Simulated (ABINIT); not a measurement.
Mg2Ge in ABINIT: the effect of functional

Crystal: Mg2Ge.

```xyz
3
Lattice="0.0000 3.1890 3.1890 3.1890 0.0000 3.1890 3.1890 3.1890 0.0000" Properties=species:S:1:pos:R:3 pbc="T T T"
Ge    0.0000    0.0000    0.0000
Mg    4.7835    4.7835    4.7835
Mg    1.5945    1.5945    1.5945
```

Alike in all runs:

- Program: ABINIT 10.8.3 (patched build)
- Task: equation of state
- Potentials or basis: JTH PAW PBE v2.0
- Cutoff: 707 eV
- k mesh: 7 × 7 × 7
- Occupations: fermi-dirac, width 0.05 eV
- Spin: no spin polarisation

| functional | V0 of scaled cells (Å³/atom) | B0 (GPa) |
| --- | --- | --- |
| LDA | 20.75 | 57 |
| PBEsol | 21.47 | 53 |
| RPBE | ? | ? |
| BLYP | 22.63 | 45 |
| AM05 | 21.54 | 52 |

Task: What does the run with functional RPBE give?

Result: V0 of scaled cells 22.69 Å³/atom; B0 47 GPa.

Caveats: pressures at fixed basis lie under the slope of the energies; the PAW data sets were made with another functional, which shifts forces and pressure a little.

Runs at the PBE level aren't shown here.

Timing: 5 timed runs behind this (inputs of 3 atoms) needed 4.7 to 5.8 min of wall time each (median 5.4 min), on one thread of Arm Neoverse V1. The hosts were shared, so the times are rough.
